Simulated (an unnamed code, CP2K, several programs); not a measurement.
Energy against volume for a 12-atom cell of YVO4 started from a crystallographic database, at fixed shape and fractional coordinates, computed by several methods (PBE and r2SCAN, where shown, with plane waves in the unnamed code); the cell shown is that of r2SCAN. With free coordinates or axes held, a curve is too stiff, and on another method's shape its minimum isn't the method's own volume. Space group I4_1/amd (No. 141), tetragonal; a = 7.128 Å, c = 6.284 Å in the conventional setting, 13.31 Å³ an atom. Around Y lie 8 O at 2.30–2.43 Å; around V lie 4 O at 1.71 Å; around O lie 1 V at 1.71 Å and 2 Y at 2.30–2.43 Å. Calculated for a static, non-magnetic cell. Energies count from each curve's lowest point; fits are third-order Birch-Murnaghan.

```
Y V O
1.0
    -3.56425    3.56425    3.14207
     3.56425   -3.56425    3.14207
     3.56425    3.56425   -3.14207
Y V O
2 2 8
Direct
  0.00000 0.00000 0.00000
  0.75000 0.25000 0.50000
  0.50000 0.50000 0.00000
  0.25000 0.75000 0.50000
  0.51041 0.32636 0.18404
  0.07636 0.39232 0.31596
  0.14232 0.32636 0.81596
  0.07636 0.76041 0.68404
  0.23959 0.92364 0.31596
  0.67364 0.48959 0.81596
  0.60768 0.92364 0.68404
  0.67364 0.85768 0.18404
```

**Question.** PBE/SZV (CP2K), on the shape of the cell shown, gives
```csv
V (Å³/atom),E (meV/atom)
11.709,220.97
12.507,72.00
13.305,5.62
14.104,0.00
14.902,38.34
```
What equilibrium volume and bulk modulus follow?

**Answer.** V₀ = 13.79 Å³ an atom and B₀ = 172 GPa.

**Question.** r2SCAN, on the shape of its own relaxed cell, gives

| V (Å³/atom) | E (meV/atom) |
| --- | --- |
| 12.507 | 30.15 |
| 12.906 | 7.15 |
| 13.305 | 0.00 |
| 13.705 | 6.40 |
| 14.104 | 24.42 |

What equilibrium volume and bulk modulus follow?

**Answer.** V₀ = 13.31 Å³ an atom and B₀ = 181 GPa.

light PBE (260 eV and a coarse mesh), on the shape of the cell shown:

| V (Å³/atom) | E (meV/atom) |
| --- | --- |
| 12.241 | 99.61 |
| 12.773 | 36.96 |
| 13.305 | 0.00 |
| 13.838 | 20.46 |
| 14.370 | 26.71 |
| 14.902 | 43.99 |

The points scatter about the fit by more than 0.3 meV an atom, since at so low a cutoff the number of plane waves jumps with the volume, so no fit is quoted.

PBE/DZVP (CP2K), on the shape of the cell shown:

| V (Å³/atom) | E (meV/atom) |
| --- | --- |
| 11.709 | 177.47 |
| 12.507 | 51.01 |
| 13.305 | 0.00 |
| 14.104 | 4.67 |
| 14.902 | 50.16 |

V₀ = 13.62 Å³ an atom and B₀ = 167 GPa.

PBE, on the shape of its own relaxed cell:

| V (Å³/atom) | E (meV/atom) |
| --- | --- |
| 12.779 | 28.18 |
| 13.187 | 6.65 |
| 13.595 | 0.00 |
| 14.003 | 5.78 |
| 14.411 | 22.55 |

V₀ = 13.60 Å³ an atom and B₀ = 165 GPa.

Wall-clock times with 12 atoms in the input, where recorded: PBE single point in the unnamed code (11 runs), 0.67 to 3 s each; r2SCAN single point in the unnamed code (5 runs), 5.7 to 7.2 s each. They ran on 2 threads of Intel Xeon 6975P-C (Granite Rapids). The hosts were shared, so the times are rough. The unnamed code was a development build.
